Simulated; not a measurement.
# What DFT gives for Nb$_{5}$Ni$_{4}$P$_{4}$

```
CELL_PARAMETERS angstrom
-4.94445 4.94445 1.75479
4.94445 -4.94445 1.75479
4.94445 4.94445 -1.75479
ATOMIC_POSITIONS crystal
Nb 0.50000 0.50000 0.00000
Nb 0.13030 0.19530 0.32560
Nb 0.19530 0.86970 0.06500
Nb 0.86970 0.80470 0.67440
Nb 0.80470 0.13030 0.93500
Ni 0.39100 0.08530 0.47630
Ni 0.08530 0.60900 0.69430
Ni 0.60900 0.91470 0.52370
Ni 0.91470 0.39100 0.30570
P 0.24090 0.44200 0.68290
P 0.44200 0.75910 0.20110
P 0.75910 0.55800 0.31710
P 0.55800 0.24090 0.79890
```

Level: r2SCAN, no spin polarisation; 500 eV; 6×6×6 Γ-centred mesh; fermi-dirac occupations (width 0.1 eV); the program, fixed geometry.

(1) Which atom feels the largest force, and which way?

(2) What is the formation energy?

(3) Which element gives electrons and which takes them?

(4) Metal or insulator?

Origin: a database entry at a rescaled volume. Caveats: no spin polarisation, so a magnetic state may lie lower; the k mesh is coarse if the cell is a metal.

Answers

(1) The largest is on P10 (and as large on other atoms): 0.33 eV/Å, components (0.24, -0.23, 0.00). It makes 71° with the line to a nearest neighbour, Ni8 at 2.20 Å.

(2) -0.92 eV an atom against the elements' usual phases (free molecules for gases, crystals otherwise, with no correction for O₂ or N₂), so it is bound against them; other compounds may still compete. Relaxing would lower it.

(3) Bader charges in e: Nb +0.72 to +1.13, Ni -0.09, P -1.21. In the mean Nb gives up most and P takes most.

(4) It is a metal, with about 5.9 states/eV a cell as the mean within 0.25 eV of the Fermi level, mostly Nb d (51 %) and Ni d (35 %).

The run behind this (13 atoms in its input) took 3.4 min of wall time on one thread (processor not recorded). The program was a development build.
